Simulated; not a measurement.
Input and command of a calculation (plane waves; scalar-relativistic PAW potentials unless the input names others):

```yaml
crystal:
  lattice:
    - [1.5896862313, -4.2526636133, 0.0]
    - [1.5896862313, 4.2526636133, 0.0]
    - [0.0, 0.0, 3.1036976046]
  atoms:
    - { symbol: B, position: [0.5609338178, 0.4390661822, 0.25] }
    - { symbol: B, position: [0.4390661822, 0.5609338178, 0.75] }
    - { symbol: W, position: [0.8553561624, 0.1446438376, 0.25] }
    - { symbol: W, position: [0.1446438376, 0.8553561624, 0.75] }
basis:
  ecutwfc: 420
kpoints:
  mp_grid: { grid: [16, 16, 16] }
hamiltonian:
  xc: pbe
scf:
  occupations: { method: tetrahedron_uncorrected }
output:
  forces: true
  eigenvalues: true
  stress: true
```

```bash
dft run input.yaml --threads 1 --pin off --max-ram 2560MiB --backend cpu --events-out ev --progress --plain --runs-dir out
```

Abridged log:
```
Basis set: ecut = 420 eV, 813 PW (Γ), exchange–correlation on 64×64×48 points (8 copies of the dense FFT grid, shifted against one another)
Bands: 21, of which v1, the nominal top of the filled ones, is band 17 counted from 1 (16 counted from 0)
Symmetry: 8 space group operations
k-points: 657 of 4096
SCF iter   1: F=—  HF=-21082.878817 eV  |F-HF|=—  |Δ(HF+E_count)|=         —  Δρ=4.15e-3  dr2=6.48e-3  ethr=1.77e-3  ⟨swp⟩=6.0  Hψ=66589  notcnv=0
SCF iter   2: F=—  HF=-21082.877916 eV  |F-HF|=—  |Δ(HF+E_count)|=   9.01e-4  Δρ=2.14e-3  dr2=1.39e-3  ethr=1.90e-5  ⟨swp⟩=2.0  Hψ=21268  notcnv=0  defer=108
SCF iter   3: F=—  HF=-21082.877804 eV  |F-HF|=—  |Δ(HF+E_count)|=   1.12e-4  Δρ=3.64e-4  dr2=3.06e-5  ethr=4.08e-6  ⟨swp⟩=2.0  Hψ=21278  notcnv=0  defer=108
SCF iter   4: F=—  HF=-21082.877805 eV  |F-HF|=—  |Δ(HF+E_count)|=   9.32e-7  Δρ=4.63e-5  dr2=5.61e-7  ethr=8.99e-8  ⟨swp⟩=2.3  Hψ=22021  notcnv=0  defer=108
SCF iter   5: F=-21082.877805 eV  HF=-21082.877805 eV  |F-HF|=6.00e-10  |Δ(HF+E_count)|=   5.96e-8  Δρ=7.07e-6  dr2=1.25e-8  ethr=1.65e-9  ⟨swp⟩=2.2  Hψ=22583  notcnv=0  defer=108
SCF iter   6: F=-21082.877805 eV  HF=-21082.877805 eV  |F-HF|=2.55e-11  |Δ(HF+E_count)|=   1.52e-9  Δρ=9.93e-7  dr2=2.40e-10  ethr=3.67e-11  ⟨swp⟩=2.3  Hψ=50334  notcnv=0
SCF 1 converged in 6 iterations: F = -21082.877805 eV  dr2 = 2.40e-10
SCF converged after 6 iterations
Free energy (F): -21082.877805 eV
Harris-Foulkes:  -21082.877805 eV  (|F-HF|=2.55e-11)
Internal energy: -21082.877753 eV  (E = F + TS)
E sigma→0 (E₀):  -21082.877805 eV
Entropy (-TS):   -0.000052 eV (-0.013 meV/atom)
Fermi energy:    21.506446 eV
--- Forces (eV/Å), atoms counted from 1 ---
  atom   1  B      0.00000000    -0.00686051     0.00000000
  atom   2  B      0.00000000     0.00686051     0.00000000
  atom   3  W      0.00000000    -0.01686303     0.00000000
  atom   4  W      0.00000000     0.01686303     0.00000000
--- Stress (GPa, compression-positive) ---
        0.081123       0.000000       0.000000
        0.000000       0.134857       0.000000
        0.000000       0.000000       0.343208
  P = ⅓ Tr σ = 0.1864 GPa (1.864 kbar)
```

Apart from outputs, empty bands and the relaxation, which only the reference makes, the input differs from a reference run on usual settings in scf.occupations.width: 0.1 → not typed; scf.occupations.method: "gaussian" → "tetrahedron_uncorrected". The reference, at the same geometry, ended its own course with pressure 0.00 GPa, largest force 0.002 eV/Å, no gap on the mesh. This run converged in 6 SCF iterations with an energy at zero smearing 8.91 meV/atom above the reference's, pressure 0.19 GPa, largest force 0.017 eV/Å, no gap on the mesh.

Time: 21 s on 1 thread of Arm Neoverse V2, on a shared host, peak memory 0.67 GiB.